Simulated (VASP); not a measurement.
# RbBr: density of states

RbBr, Fm-3m (no. 225), 2 atoms in the cell. RevPBE; PAW potentials Rb_sv, Br (PBE set).

## Input

INCAR.step1:
```
SYSTEM = RbBr
GGA = RE
ISMEAR = 0
SIGMA = 0.03
LWAVE = .False.
LCHARG = .True.
NBANDS = 24
PREC = Accurate
LASPH = .True.
LREAL = .False.
ALGO = Normal
EDIFF = 1E-6
NELM = 120
GGA_COMPAT = .False.
ENCUT = 440
EFERMI = MIDGAP
```

INCAR.step2, as INCAR.step1 but for:
```
- ISMEAR = 0
- SIGMA = 0.03
- LCHARG = .True.
+ ISMEAR = -5
+ LCHARG = .False.
+ NEDOS = 4001
+ LORBIT = 11
+ EMIN = -16.3172
+ EMAX = 8.6828
+ ICHARG = 11
```

KPOINTS.step1:
```
k-points
0
Gamma
  6 6 6
```

KPOINTS.step2:
```
Automatic mesh
0
Gamma
  20 20 20
  0 0 0
```

POSCAR:
```
RbBr
1.0
    0.0000000000      3.4270000000      3.4270000000
    3.4270000000      0.0000000000      3.4270000000
    3.4270000000      3.4270000000      0.0000000000
Rb Br
1 1
Direct
    0.0000000000      0.0000000000      0.0000000000
    0.5000000000      0.5000000000      0.5000000000
```

Commands (each step's output is kept before the next begins):
```
cat potpaw_PBE.64/Rb_sv/POTCAR potpaw_PBE.64/Br/POTCAR > POTCAR
cp INCAR.step1 INCAR
cp KPOINTS.step1 KPOINTS
mpirun -np 1 vasp_std > vasp.out
cp INCAR.step2 INCAR
cp KPOINTS.step2 KPOINTS
mpirun -np 1 vasp_std > vasp.out
```

## Result

- Gap on the mesh (eV): 4.654
- Fermi level (eV): 0.683

VASP 6.6.1 took 99 s on 1 core (Intel Xeon 6975P-C (Granite Rapids)), a shared host.
